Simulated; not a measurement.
## YSi: relaxation of cell and atoms with BLYP+D3(BJ)

The system is YSi.

```
Y Si
1.0
     2.14330   -5.28377    0.00000
     2.14330    5.28377    0.00000
     0.00000    0.00000    3.83365
Y Si
2 2
Cartesian
  2.1433 -3.7977 0.9584
  2.1433 3.7977 2.8752
  2.1433 -0.7981 0.9584
  2.1433 0.7981 2.8752
```

The cell is a database's computed one.

```json
{"Program": "unnamed code", "Task": "relaxation of cell and atoms", "Functional": "BLYP", "Dispersion": "D3(BJ)", "Potentials or basis": "built-in PAW", "Cutoff": "420 eV (not typed: the program's choice for these potentials)", "k mesh": "7 × 7 × 7", "Occupations": "fermi-dirac, width 0.05 eV", "Spin": "no spin polarisation"}
```

- Relaxed volume: 20.82 Å³/atom
- Relaxed cell: a = 5.605 Å, b = 5.605 Å, c = 3.790 Å, α = 90.00°, β = 90.00°, γ = 135.60°
- Space group after relaxing (to 0.05 Å): Cmcm (No. 63)
- Energy gained by relaxing: 11.9 meV/atom
- Ionic steps: 6
- Pressure after relaxing: 0.0 GPa
- Band gap on the k mesh: none (metal or under the smearing width)

Step by step:
| step | energy change (eV) | largest force (eV/Å) | volume (Å³) |
| --- | --- | --- | --- |
| 1 | 0.0000 | 0.2290 | 86.83 |
| 2 | -0.0464 | 0.0939 | 83.63 |
| 3 | -0.0466 | 0.0848 | 83.17 |
| 4 | -0.0478 | 0.0116 | 83.29 |
| 5 | -0.0478 | 0.0012 | 83.30 |
| 6 | -0.0475 | 0.0012 | 83.30 |

Final structure:
```xyz
4
Lattice="2.1178 -5.1895 0.0000 2.1178 5.1895 0.0000 0.0000 0.0000 3.7896" Properties=species:S:1:pos:R:3 pbc="T T T"
Y     2.1178   -3.7275    0.9474
Y     2.1178    3.7275    2.8422
Si    2.1178   -0.8049    0.9474
Si    2.1178    0.8049    2.8422
```

Levels at points of the mesh, in eV from the Fermi level:
```csv
k point,band 11,band 12,band 13,band 14,band 15,band 16,band 17,band 18,band 19
"(0.00, 0.00, 0.00)",-2.76,-2.36,-1.60,-1.26,0.32,0.69,1.69,2.52,2.56
```

Run time: 22 s on 2 threads of Arm Neoverse V1, with other jobs on the host, peak memory 0.42 GiB.

Caveat: the plane-wave basis is chosen anew once the cell has moved, so the energies of steps on either side of that aren't comparable; pairwise dispersion overbinds metals, which lowers pressure and volume; the PAW data sets come from PBE, with cores solved anew for the run's functional, which leaves a small shift of forces and pressure.
